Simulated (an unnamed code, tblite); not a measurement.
# Mg₃ZnO₄ with GFN1-xTB from a Python script

These are simulated results from tblite 0.8.0, not measurements. The cell began as a database structure and was relaxed with r2SCAN in plane waves (unnamed code). It may be hypothetical. All runs are without spin polarisation.

The symmetry is Cmmm (No. 65, orthorhombic); conventional cell a = 5.965 Å, b = 8.440 Å, c = 2.987 Å, 9.40 Å³ an atom. Around Mg lie 6 O at 2.09 Å; around Mg lie 6 O at 2.11 Å; around Zn lie 6 O at 2.13 Å; around O lie 5 Mg at 2.09–2.11 Å and 1 Zn at 2.13 Å; around O lie 4 Mg at 2.09–2.11 Å and 2 Zn at 2.13 Å.

tblite solves periodic systems at the zone centre alone, so the script builds a cluster of 2×1×3 conventional cells (96 atoms), which folds in a coarse mesh of k points.

run.py reads:

```python
import json
from ase import Atoms
from ase.build import make_supercell
from ase.units import Bohr, GPa, Hartree
from tblite.interface import Calculator

atoms = Atoms(['Mg', 'Mg', 'Mg', 'Zn', 'O', 'O', 'O', 'O'],
              cell=[[2.98258301, -4.2200891, 0.0], [2.98258301, 4.2200891, 0.0], [0.0, 0.0, 2.98715938]],
              scaled_positions=[[0.5, 0.5, 0.0], [0.0, 0.5, 0.5], [0.5, 0.0, 0.5], [0.0, 0.0, 0.0], [0.252636672, 0.747363328, 0.0], [0.74524051, 0.74524051, 0.5], [0.25475949, 0.25475949, 0.5], [0.747363328, 0.252636672, 0.0]],
              pbc=True)
cluster = make_supercell(atoms, [[2, 2, 0], [-1, 1, 0], [0, 0, 3]])
calc = Calculator('GFN1-xTB', cluster.numbers, cluster.positions / Bohr, lattice=cluster.cell[:] / Bohr, periodic=cluster.pbc)
calc.set('temperature', 0.02 / Hartree)
calc.set('max-iter', 150)
res = calc.singlepoint()
levels = res.get('orbital-energies') * Hartree
nv = round(res.get('orbital-occupations').sum() / 2)
cells = len(cluster) // len(atoms)
out = {'energy_per_cell': res.get('energy') * Hartree / cells, 'homo': levels[nv - 1], 'lumo': levels[nv],
       'stress': (-res.get('virial') * Hartree / cluster.get_volume() / GPa).tolist(), 'charges': res.get('charges')[:len(atoms)].tolist(), 'electrons': 2 * nv / cells}
json.dump(out, open('results.json', 'w'))
for key, value in out.items():
    print(key, value)
```

Command: `python run.py`.

The log:

```
------------------------------------------------------------
  cycle        total energy    energy error   density error
------------------------------------------------------------
      1     -238.1374155790  -2.3768414E+02   1.3806086E+00
      2     -259.8224315669  -2.1685016E+01   4.8520933E-01
      3     -260.0759784282  -2.5354686E-01   2.6660324E-01
      4     -261.1083717095  -1.0323933E+00   1.2214216E-01
      5     -260.8631157530   2.4525596E-01   6.3977746E-02
      6     -260.6207733996   2.4234235E-01   6.2590216E-02
      7     -261.0150678748  -3.9429448E-01   4.1251917E-02
      8     -261.0188898836  -3.8220088E-03   3.2985892E-02
      9     -261.1299774986  -1.1108761E-01   9.5883499E-03
     10     -261.1289057022   1.0717963E-03   8.4080427E-03
     11     -261.1321879015  -3.2821993E-03   4.7240900E-03
     12     -261.1326641736  -4.7627207E-04   2.4670438E-03
     13     -261.1328707929  -2.0661932E-04   2.0830618E-03
     14     -261.1329189079  -4.8115004E-05   1.7472510E-03
     15     -261.1329950619  -7.6153958E-05   1.1930810E-03
     16     -261.1330587159  -6.3654034E-05   6.8517916E-04
     17     -261.1331122872  -5.3571258E-05   2.4496752E-04
     18     -261.1331146509  -2.3637613E-06   1.9655230E-04
     19     -261.1331138046   8.4629482E-07   1.5878074E-04
     20     -261.1331165682  -2.7636129E-06   5.5655375E-05
     21     -261.1331166250  -5.6747297E-08   4.3732777E-05
     22     -261.1331167153  -9.0359322E-08   2.2867029E-05
     23     -261.1331167410  -2.5692430E-08   2.1048209E-05
     24     -261.1331167683  -2.7295414E-08   1.1568888E-05
------------------------------------------------------------

energy_per_cell -592.1495036774484
homo -16.697179261294114
lumo -16.69492831641209
stress [[19.741421499591034, 2.9474575251302267e-05, 7.4375077282058295e-06], [2.947457525144187e-05, 28.680597364752778, 2.3163020384785238e-05], [7.437507728114002e-06, 2.3163020384701812e-05, 21.43909880980921]]
charges [0.7807813594123207, 0.8083197387396798, 0.8083254404101541, 0.3628301749931683, -0.7141682348374483, -0.6658749047693113, -0.6659298358427019, -0.7141676762108278]
electrons 32.0
```

The cycle table is in hartree for the whole cluster, and the lines after it are in eV (the energy for one cell). The printed stress is in GPa and positive in compression, and the pressure is its mean diagonal.

GFN1-xTB gives no gap at the points read. On the same cell, plane-wave PBE (unnamed code, 6×6×8 k points and the special points) gives a gap of 3.45 eV and r2SCAN a gap of 4.21 eV; on shared hosts these took about 13 and 32 core-seconds on the 8-atom cell. Semilocal gaps usually lie below measured ones. This method closes a gap that PBE finds, a failure in kind.

The same script was run on cells scaled at fixed shape and fractional coordinates:

```json
{"volume (Å³/atom)": "8.27", "energy (meV/atom)": "250.9", "pressure (GPa, positive in compression)": "50.74", "gap (eV)": "0.00"}
{"volume (Å³/atom)": "8.84", "energy (meV/atom)": "101.5", "pressure (GPa, positive in compression)": "34.97", "gap (eV)": "0.00"}
{"volume (Å³/atom)": "9.40", "energy (meV/atom)": "0.0", "pressure (GPa, positive in compression)": "23.29", "gap (eV)": "0.00"}
{"volume (Å³/atom)": "9.96", "energy (meV/atom)": "-65.8", "pressure (GPa, positive in compression)": "14.53", "gap (eV)": "0.00"}
{"volume (Å³/atom)": "10.53", "energy (meV/atom)": "-104.7", "pressure (GPa, positive in compression)": "7.87", "gap (eV)": "0.00"}
```

The minimum lies beyond the largest of these volumes.

xTB was fitted mostly to molecules, and a small cluster samples few k points, so gaps, pressures and kinks along a curve can be far from a solid's.
